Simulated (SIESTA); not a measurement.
## NbRh under changes of volume

One of the cells (15.383 Å³/atom); the others are scaled copies at fixed shape and fractional positions:

```
CELL_PARAMETERS angstrom
2.84200 0.00000 0.00000
0.00000 2.84200 0.00000
0.00000 0.00000 3.80900
ATOMIC_POSITIONS crystal
Rh 0.50000 0.50000 0.50000
Nb 0.00000 0.00000 0.00000
```

| Item | Value |
| --- | --- |
| Program | SIESTA 5.4.2 |
| Functional | LDA |
| Potentials or basis | PseudoDojo 0.4 standard (LDA files) |
| Basis | DZP (energy shift 0.003 Ry; two zetas on semicore shells) |
| Grid cutoff | 800 Ry |
| Energy shift | 0.003 Ry |
| k mesh | 9 × 9 × 7 |
| Occupations | fermi-dirac, width 0.05 eV |
| Spin | no spin polarisation |

```tsv
volume (Å³/atom)	energy over the lowest point (meV/atom)	pressure (GPa)
14.460	31.53	14.6
14.767	9.81	8.2
15.075	0.00	2.3
15.383	0.83	-3.0
15.690	11.25	-7.6
15.998	?	?
16.306	56.68	-15.6
```

Problem. What does the run at 15.998 Å³/atom give?

Solution. Energy over the lowest point 30.12 meV/atom; pressure -11.9 GPa.

Worked out: A Birch-Murnaghan fit of order 3 (a polynomial in V^(-2/3)) to the other rows has its minimum at 15.20 Å³/atom with B0 = V·E''(V) = 262 GPa and B' = 4.6 at fixed shape and positions, which overstates the stiffness. It gives 30.15 meV/atom at 15.998 Å³/atom, against the run's 30.12, and -dE/dV = -11.9 GPa, against -11.9.

Energies are extrapolated to zero smearing.

Caveats: the basis of atomic orbitals isn't converged, which shifts pressures, moduli and gaps.

Timing: 7 timed runs behind this (LDA single point; inputs of 2 atoms) needed 52 to 64 s of wall time each (median 59 s), on one thread of AMD EPYC 9R45 (Zen 5). Launch command of the longest: `siesta < NbRh.fdf > NbRh.out 2>&1`. The hosts were shared, so the times are rough.
